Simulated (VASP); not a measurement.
# Sr3SnO (Pm-3m) in VASP: single point with LDA

Aim: the single point of Sr3SnO with LDA.

All numbers are computed with VASP 6.6.1; they aren't measurements. Logs are shortened: lines on timing, memory, paths and dates and some standing lists are left out, and cuts for length are marked.

## (1) Starting point

Symmetry: Pm-3m, No. 221, cubic system. The conventional cell has a = 5.120 Å, b = 5.120 Å, c = 5.120 Å, α = 90.00°, β = 90.00°, γ = 90.00°. Sr (site symmetry 4/mmm) is surrounded by 2 O at 2.56 Å. Around Sn (site symmetry m-3m) lie 12 Sr at 3.62 Å. O (site symmetry m-3m) has 6 Sr at 2.56 Å as nearest neighbours.

## (2) Single point, LDA

File INCAR:

```
  PREC = Accurate
  ENCUT = 520
  EDIFF = 1E-6
  ISMEAR = 0
  SIGMA = 0.1
  LREAL = False
  LASPH = True
  NELM = 100
  ALGO = Fast
  ISIF = 2
  LWAVE = False
  LCHARG = False
  GGA = CA
  NBANDS = 33
```

File KPOINTS:

```
Automatic mesh
0
Gamma
  4 4 4
```

File POSCAR:

```
Sr3SnO
1.0
    5.1200000000      0.0000000000      0.0000000000
    0.0000000000      5.1200000000      0.0000000000
    0.0000000000      0.0000000000      5.1200000000
Sr Sn O
3 1 1
Direct
    0.0000000000      0.5000000000      0.5000000000
    0.5000000000      0.0000000000      0.5000000000
    0.5000000000      0.5000000000      0.0000000000
    0.0000000000      0.0000000000      0.0000000000
    0.5000000000      0.5000000000      0.5000000000
```

Potentials or basis: VASP PAW LDA potentials, release 64 (Sr_sv, Sn_d, O).

Run with:

```bash
$ cat potpaw_LDA.64/Sr_sv/POTCAR potpaw_LDA.64/Sn_d/POTCAR potpaw_LDA.64/O/POTCAR > POTCAR
$ mpirun -np 1 vasp_std > vasp.out
```

OUTCAR:

```text
PREC = Accurate
   ENCUT = 520
   EDIFF = 1E-6
   ISMEAR = 0
   LREAL = False
   LASPH = True
   NELM = 100
   ISIF = 2
   GGA = CA

 ion  position               nearest neighbor table
   1  0.000  0.500  0.500-   5 2.56   5 2.56   4 3.62   2 3.62   3 3.62   4 3.62   2 3.62   4 3.62
                             4 3.62   2 3.62   3 3.62   3 3.62   3 3.62   2 3.62
   2  0.500  0.000  0.500-   5 2.56   5 2.56   4 3.62   1 3.62   3 3.62   4 3.62   1 3.62   3 3.62
                             3 3.62   3 3.62   1 3.62   4 3.62   4 3.62   1 3.62
   3  0.500  0.500  0.000-   5 2.56   5 2.56   4 3.62   1 3.62   1 3.62   2 3.62   2 3.62   2 3.62
                             4 3.62   2 3.62   1 3.62   4 3.62   1 3.62   4 3.62
   4  0.000  0.000  0.000-   1 3.62   2 3.62   3 3.62   1 3.62   2 3.62   1 3.62   3 3.62   1 3.62
                             2 3.62   3 3.62   2 3.62   3 3.62
   5  0.500  0.500  0.500-   1 2.56   2 2.56   3 2.56   3 2.56   2 2.56   1 2.56

  LATTYP: Found a simple cubic cell.
 ALAT       =     5.1200000000

  Lattice vectors:

 A1 = (   5.1200000000,   0.0000000000,   0.0000000000)
 A2 = (   0.0000000000,   5.1200000000,   0.0000000000)
 A3 = (   0.0000000000,   0.0000000000,   5.1200000000)

Analysis of symmetry for initial positions (statically):
=====================================================================
 Subroutine PRICEL returns:
 Original cell was already a primitive cell.

 Routine SETGRP: Setting up the symmetry group for a
 simple cubic supercell.

 Subroutine GETGRP returns: Found 48 space group operations
 (whereof 48 operations were pure point group operations)
 out of a pool of 48 trial point group operations.

The static configuration has the point symmetry O_h .

Analysis of symmetry for dynamics (positions and initial velocities):
=====================================================================
 Subroutine PRICEL returns:
 Original cell was already a primitive cell.

 Routine SETGRP: Setting up the symmetry group for a
 simple cubic supercell.

 Subroutine GETGRP returns: Found 48 space group operations
 (whereof 48 operations were pure point group operations)
 out of a pool of 48 trial point group operations.

The dynamic configuration has the point symmetry O_h .

 Subroutine INISYM returns: Found 48 space group operations
 (whereof 48 operations are pure point group operations),
 and found     1 'primitive' translations

----------------------------------------------------------------------------------------

                                     Primitive cell

  volume of cell :     134.2177

  direct lattice vectors                    reciprocal lattice vectors
     5.120000000  0.000000000  0.000000000     0.195312500  0.000000000  0.000000000
     0.000000000  5.120000000  0.000000000     0.000000000  0.195312500  0.000000000
     0.000000000  0.000000000  5.120000000     0.000000000  0.000000000  0.195312500

  length of vectors
     5.120000000  5.120000000  5.120000000     0.195312500  0.195312500  0.195312500

  position of ions in fractional coordinates (direct lattice)
     0.000000000  0.500000000  0.500000000
     0.500000000  0.000000000  0.500000000
     0.500000000  0.500000000  0.000000000
     0.000000000  0.000000000  0.000000000
     0.500000000  0.500000000  0.500000000

  ion indices of the primitive-cell ions
   primitive index   ion index
                 1           1
                 2           2
                 3           3
                 4           4
                 5           5

----------------------------------------------------------------------------------------

 KPOINTS: Automatic mesh

Automatic generation of k-mesh.
 Grid dimensions read from file:
 generate k-points for:    4    4    4

 Generating k-lattice:

  Cartesian coordinates                     Fractional coordinates (reciprocal lattice)
     0.048828125  0.000000000  0.000000000     0.250000000  0.000000000  0.000000000
     0.000000000  0.048828125  0.000000000     0.000000000  0.250000000  0.000000000
     0.000000000  0.000000000  0.048828125     0.000000000  0.000000000  0.250000000

  Length of vectors
     0.048828125  0.048828125  0.048828125

  Shift w.r.t. Gamma in fractional coordinates (k-lattice)
     0.000000000  0.000000000  0.000000000

 Subroutine IBZKPT returns following result:
 ===========================================

 Found     10 irreducible k-points:

 Following reciprocal coordinates:
            Coordinates               Weight
  0.000000  0.000000  0.000000      1.000000
  0.250000  0.000000  0.000000      6.000000
  0.500000  0.000000  0.000000      3.000000
  0.250000  0.250000  0.000000     12.000000
  0.500000  0.250000  0.000000     12.000000
  0.500000  0.500000  0.000000      3.000000
  0.250000  0.250000  0.250000      8.000000
  0.500000  0.250000  0.250000     12.000000
  0.500000  0.500000  0.250000      6.000000
  0.500000  0.500000  0.500000      1.000000
   k-points           NKPTS =     10   k-points in BZ     NKDIM =     10   number of bands    NBANDS=     33
   number of dos      NEDOS =    301   number of ions     NIONS =      5
   total plane-waves  NPLWV =  64000
   dimension x,y,z NGX =    40 NGY =   40 NGZ =   40
   dimension x,y,z NGXF=    80 NGYF=   80 NGZF=   80
   ions per type =               3   1   1
   NGX,Y,Z   is equivalent  to a cutoff of  12.99, 12.99, 12.99 a.u.
   NGXF,Y,Z  is equivalent  to a cutoff of  25.98, 25.98, 25.98 a.u.
 SYSTEM =  unknown system
   PREC   = accura    normal or accurate (medium, high low for compatibility)
   ISTART =      0    job   : 0-new  1-cont  2-samecut
   ICHARG =      2    charge: 1-file 2-atom 10-const
   ISPIN  =      1    spin polarized calculation?
   LNONCOLLINEAR =      F non collinear calculations
   LSORBIT =      F    spin-orbit coupling
   LASPH  =      T    aspherical Exc in radial PAW
   ENCUT  =  520.0 eV  38.22 Ry    6.18 a.u.   9.52  9.52  9.52*2*pi/ulx,y,z
   NELM   =    100;   NELMIN=  2; NELMDL= -5     # of ELM steps
   EDIFF  = 0.1E-05   stopping-criterion for ELM
   LREAL  =      F    real-space projection
   EDIFFG = 0.1E-04   stopping-criterion for IOM
   NSW    =      0    number of steps for IOM
   IBRION =     -1    ionic relax: 0-MD 1-quasi-New 2-CG
   NFREE  =      0    steps in history (QN), initial steepest desc. (CG)
   ISIF   =      2    stress and relaxation
   ISYM   =      2    0-nonsym 1-usesym 2-fastsym
   POTIM  = 0.5000    time-step for ionic-motion
   TEBEG  =    0.0;   TEEND  =   0.0 temperature during run
   PSTRESS=    0.0 pullay stress
   NELECT =      50.0000    total number of electrons
   NUPDOWN=      -1.0000    fix difference up-down
   EMIN   =  10.00;   EMAX   =-10.00  energy-range for DOS
   EFERMI =   0.00;   METHOD = LEGACY
   ISMEAR =     0;   SIGMA  =   0.10  broadening in eV -4-tet -1-fermi 0-gaus
   EFERMI_NEDOS =   21; number of points for ismear=-14 and -15
   IALGO  =     68    algorithm
   IMIX   =      4    mixing-type and parameters
     AMIX     =   0.40;   BMIX     =  1.00
     AMIX_MAG =   1.60;   BMIX_MAG =  1.00
  volume/ion in A,a.u.               =      26.84       181.15
  Fermi-wavevector in a.u.,A,eV,Ry     =   1.177954  2.226010 18.879102  1.387575
  Thomas-Fermi vector in A             =   2.314291
   LORBIT       =      0    0 simple, 1 ext, 2 COOP (PROOUT), +10 PAW based schemes
   GGA     = CA    functional components
   LHFCALC =     F    Hartree Fock is set to
   AEXX    =    0.0000 exact exchange contribution
   IVDW    =     0    specifies the selected vdW correction
   LEPSILON=     F    determine dielectric tensor
   LRPA    =     F    only Hartree local field effects (RPA)
 non-spin polarized calculation
 RMM-DIIS sequential band-by-band and
 Gauss-broadening in eV      SIGMA  =   0.10
  energy-cutoff  :      520.00
  volume of cell :      134.22
 maximum number of plane-waves:      3695
 NGX is ok and might be reduce to    40
   NGX = 19   NGY = 19   NGZ = 19

 number of electron      50.0000011 magnetization

 Free energy of the ion-electron system (eV)
  ---------------------------------------------------
  ext. energy  EPLUGINS =         0.00000000
  ---------------------------------------------------
  free energy    TOTEN  =       -24.01721815 eV

  energy without entropy =      -24.01476294  energy(sigma->0) =      -24.01599055

 E-fermi :   4.3101     XC(G=0):  -9.6658

 val. band max:        4.0158173464   @ k =   0.0000   0.0000   0.0000
 cond. band min:       4.3410203191   @ k =   0.0000   0.0000   0.0000
 fundamental gap:      0.3252029726
 Fermi energy:         4.3101129919

 k-point     1 :       0.0000    0.0000    0.0000
  band No.  band energies     occupation
      1     -31.5104      2.00000
      2     -31.3779      2.00000
      3     -31.3779      2.00000
      4     -16.1827      2.00000
      5     -16.1827      2.00000
      6     -16.1827      2.00000
[... 25 lines left out ...]
     32       8.1979      0.00000
     33       8.3779      0.00000

 k-point     2 :       0.2500    0.0000    0.0000
  band No.  band energies     occupation
      1     -31.4934      2.00000
      2     -31.3943      2.00000
      3     -31.3777      2.00000
      4     -16.1851      2.00000
      5     -16.1851      2.00000
      6     -16.1827      2.00000
[... 25 lines left out ...]
     32       7.5769      0.00000
     33       8.3577      0.00000
[... 250 lines left out ...]
     32       7.9051      0.00000
     33       8.1610      0.00000

 k-point    10 :       0.5000    0.5000    0.5000
  band No.  band energies     occupation
      1     -31.4198      2.00000
      2     -31.4198      2.00000
      3     -31.4198      2.00000
      4     -16.1829      2.00000
      5     -16.1829      2.00000
      6     -16.1829      2.00000
[... 25 lines left out ...]
     32       7.6985      0.00000
     33       8.8858      0.00000

------------------------ aborting loop because EDIFF is reached ----------------------------------------

  FORCE on cell =-STRESS in cart. coord.  units (eV):
  Direction    XX          YY          ZZ          XY          YZ          ZX
  --------------------------------------------------------------------------------------
  -------------------------------------------------------------------------------------
  Total       -2.1189405     -2.1189405     -2.1189405     -0.0000000     -0.0000000      0.0000000
  in kB      -25.2941132    -25.2941132    -25.2941132     -0.0000000     -0.0000000      0.0000000
  external PRESSURE =     -25.2941132 kB  Pullay stress =       0.0000000 kB

 VOLUME and BASIS-vectors are now :
 -----------------------------------------------------------------------------
  energy-cutoff  :      520.00
  volume of cell :      134.22
      direct lattice vectors                 reciprocal lattice vectors
     5.120000000  0.000000000  0.000000000     0.195312500  0.000000000  0.000000000
     0.000000000  5.120000000  0.000000000     0.000000000  0.195312500  0.000000000
     0.000000000  0.000000000  5.120000000     0.000000000  0.000000000  0.195312500

 POSITION                                       TOTAL-FORCE (eV/Angst)
 -----------------------------------------------------------------------------------
      0.00000      2.56000      2.56000         0.000000      0.000000      0.000000
      2.56000      0.00000      2.56000         0.000000      0.000000      0.000000
      2.56000      2.56000      0.00000         0.000000      0.000000      0.000000
      0.00000      0.00000      0.00000         0.000000      0.000000      0.000000
      2.56000      2.56000      2.56000         0.000000      0.000000      0.000000
 -----------------------------------------------------------------------------------
    total drift:                               -0.000000      0.000000     -0.000000

  FREE ENERGIE OF THE ION-ELECTRON SYSTEM (eV)
  ---------------------------------------------------
  free  energy   TOTEN  =       -24.0172181511 eV

  energy  without entropy=      -24.0147629406  energy(sigma->0) =      -24.01599055
```

It took 3.8 min on 1 thread of Intel Xeon Platinum 8488C (Sapphire Rapids), shared host; peak memory 0.22 GiB.

What came out:

```yaml
Free_energy: -24.0172 eV
Pressure: -2.5 GPa
Band_gap_on_the_k_mesh: none (metal or under the smearing width)
```

Levels at points of the mesh, in eV from the Fermi level:
```csv
k point,band 21,band 22,band 23,band 24,band 25,band 26,band 27,band 28,band 29,band 30
"(0.00, 0.00, 0.00)",-3.65,-3.65,-0.29,-0.29,0.03,0.03,0.03,0.38,0.38,0.38
"(0.50, 0.00, 0.00)",-3.79,-3.79,-3.01,-0.94,-0.94,0.87,1.03,2.10,2.26,2.65
"(0.50, 0.50, 0.00)",-4.98,-3.93,-2.06,-2.06,-1.24,1.47,2.06,2.06,2.09,2.09
"(0.50, 0.50, 0.50)",-5.13,-5.13,-1.11,-1.11,-1.11,0.71,0.71,0.71,2.63,2.63
```
